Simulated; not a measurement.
# TiS3: the effect of Hubbard term

TiS3:

```
CELL_PARAMETERS angstrom
4.94760 0.00000 0.00000
0.00000 3.37870 0.00000
-1.15954 0.00000 8.67071
ATOMIC_POSITIONS crystal
Ti 0.71280 0.75000 0.84900
Ti 0.28720 0.25000 0.15100
S 0.11170 0.75000 0.32700
S 0.88830 0.25000 0.67300
S 0.23990 0.75000 0.94860
S 0.76010 0.25000 0.05140
S 0.53860 0.75000 0.32360
S 0.46140 0.25000 0.67640
```

Alike in all runs:

- Program: an electronic-structure code
- Task: single point
- Functional: LDA
- Potentials or basis: built-in PAW
- Cutoff: 420 eV (not typed: the program's choice for these potentials)
- k mesh: 5 × 6 × 3
- Occupations: fermi-dirac, width 0.05 eV
- Spin: no spin polarisation
- Hubbard projectors: ortho-atomic (the default)
- Double counting: fll (the default)

```csv
Hubbard term,gap on the mesh (eV),pressure (GPa),largest force (eV/Å)
none,0.20,-5.3,1.23
Ti d U = 2 eV,0.49,-4.1,1.18
Ti d U = 3 eV,0.67,-3.5,1.14
Ti d U = 4 eV,0.72,-2.9,1.11
Ti d U = 5 eV,0.72,-2.2,1.08
Ti d U = 6 eV,0.72,-1.5,1.04
Ti d U = 8 eV,?,?,?
```

Q: What does the run with Hubbard term Ti d U = 8 eV give?

A: gap on the mesh 0.72 eV; pressure 0.0 GPa; largest force 0.95 eV/Å.

Worked out: A parabola through the other rows of the gap on the mesh, of slope -0.115 eV per eV there, extrapolates to 0.57 eV, against the run's 0.72. A straight line through the other rows of the pressure, of slope 0.63 GPa per eV, extrapolates to -0.3 GPa, against the run's 0.0. A straight line through the other rows of the largest force, of slope -0.0317 eV/Å per eV, extrapolates to 0.98 eV/Å, against the run's 0.95.

Caveats: odd divisions of the mesh miss points on the zone boundary, where band edges often lie, so the gap on the mesh can be too wide; the PAW data sets come from PBE, with cores solved anew for the run's functional, which leaves a small shift of forces and pressure; forces of over 1 eV/Å show positions far from the minimum, so gaps and moduli don't describe the material at rest (some runs).

A k mesh can miss the band edges.

Wall-clock times with 8 atoms in the input: LDA single point, 3 s; LDA+U single point (6 runs), 3.7 to 4.9 s each. They ran on 4 threads of Arm Neoverse V2. Launch command: `dft run input.yaml --threads 4 --pin off --max-ram 11264MiB --backend cpu --events-out ev --progress --plain --runs-dir out`. The times give a sense of scale, and aren't a controlled comparison. The hosts were shared with other jobs. The program was a development build.
